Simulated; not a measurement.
Wanted: the native input for a run.

```yaml
Task: elastic constants
Functional: PBEsol
Potentials_or_basis: built-in PAW
Cutoff: "420 eV (not typed: the program's choice for these potentials)"
k_mesh: 6 × 6 × 6
Occupations: fermi-dirac, width 0.05 eV
Spin: no spin polarisation
Atoms_under_strain: clamped
```

Crystal: TiPd3.

```xyz
4
Lattice="3.8200 0.0000 0.0000 0.0000 3.8200 0.0000 0.0000 0.0000 3.8200" Properties=species:S:1:pos:R:3 pbc="T T T"
Pd    1.9100    1.9100    0.0000
Pd    1.9100    0.0000    1.9100
Pd    0.0000    1.9100    1.9100
Ti    0.0000    0.0000    0.0000
```

These files were run (other wordings do the same):

input.yaml

```yaml
crystal:
  lattice:
    - [3.82, 0.0, 0.0]
    - [0.0, 3.82, 0.0]
    - [0.0, 0.0, 3.82]
  atoms:
    - { symbol: Pd, position: [0.5, 0.5, 0.0] }
    - { symbol: Pd, position: [0.5, 0.0, 0.5] }
    - { symbol: Pd, position: [0.0, 0.5, 0.5] }
    - { symbol: Ti, position: [0.0, 0.0, 0.0] }
hamiltonian:
  xc: pbesol
  pseudopotentials: { kind: paw }
kpoints:
  mp_grid: { grid: [6, 6, 6] }
scf:
  occupations: { method: fermi_dirac, width: 0.05 }
output:
  forces: true
  stress: true
elastic:
  mode: clamped_ion
  stencil: two_point
```

Potentials or basis: built-in PAW.

Command:

```bash
$ dft run input.yaml --threads 2 --pin off --max-ram 5632MiB --backend cpu --events-out ev --progress --plain --runs-dir out
```

Results of the run:

| Item | Value |
| --- | --- |
| Pressure | 8.4 GPa |
| Band gap on the k mesh | none (metal or under the smearing width) |
| Clamped-ion elastic constants C11, C12, C44 | 359, 193, 143 GPa |
| Voigt bulk modulus | 249 GPa |

Caveat: the cell is more than 3 GPa from zero pressure, which shifts response properties; elastic constants of metals need much finer meshes, so these are rough; the PAW data sets come from PBE, with cores solved anew for the run's functional, which leaves a small shift of forces and pressure.

It took 10 s on 2 threads of AMD EPYC 7R13 Processor (Zen 3), with other jobs on the host, peak memory 0.47 GiB.
